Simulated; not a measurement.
The system is MgZn2.

```
Zn Mg
1.0
     2.94787    0.00000    0.00000
    -1.47394    2.55293    0.00000
     0.00000    0.00000   13.85102
Zn Mg
4 2
Direct
  0.66667 0.33333 0.15632
  0.66667 0.33333 0.50000
  0.66667 0.33333 0.84368
  0.00000 0.00000 0.00000
  0.00000 0.00000 0.32881
  0.00000 0.00000 0.67119
```

The cell comes from a database or a generator and needn't be the stable form of this composition.

| Item | Value |
| --- | --- |
| Program | unnamed code |
| Task | single point |
| Functional | PBE |
| Potentials or basis | built-in PAW |
| Cutoff | 420 eV (not typed: the program's choice for these potentials) |
| k mesh | 10 × 10 × 2 |
| Occupations | fermi-dirac, width 0.05 eV |
| Spin | no spin polarisation |

On this cell: pressure 0.2 GPa; largest force 0.064 eV/Å; band gap on the k mesh none (metal or under the smearing width).

The same run follows on a disturbed copy (atoms moved at random, drawn with an rms of 0.05 Å):

```
Zn Mg
1.0
     2.94787    0.00000    0.00000
    -1.47394    2.55293    0.00000
     0.00000    0.00000   13.85102
Zn Mg
4 2
Direct
  0.65350 0.32405 0.15636
  0.65970 0.33248 0.50330
  0.66367 0.32081 0.84452
  0.01665 0.00104 0.00138
  0.01356 0.01556 0.32858
  0.99080 0.00718 0.66851
```

Question: What does the disturbed cell give?

Answer: The energy (extrapolated to zero smearing) moves by +3.0 meV/atom; pressure 0.3 GPa; largest force 0.315 eV/Å; band gap on the k mesh none (metal or under the smearing width).

Forces on the atoms (eV/Å):
```
Zn   0.052  0.039  0.035
Zn   0.004  0.027 -0.244
Zn  -0.004  0.031 -0.065
Zn  -0.048 -0.024 -0.058
Mg  -0.036 -0.043  0.020
Mg   0.033 -0.029  0.312
```

Stress tensor (GPa, compression positive):
```
 0.90 -0.03  0.01
-0.03  0.77 -0.01
 0.01 -0.01 -0.87
```

Of two timed runs behind this (PBE single point; inputs of 6 atoms), the shorter needed 13 s of wall time and the longer 43 s, on 2 threads of Intel Xeon at 2.5 GHz (Skylake/Cascade Lake). Launch command: `dft run input.yaml --threads 2 --pin off --max-ram 5120MiB --backend cpu --events-out ev --progress --plain --runs-dir out`. The hosts were shared, and the program was a development build.
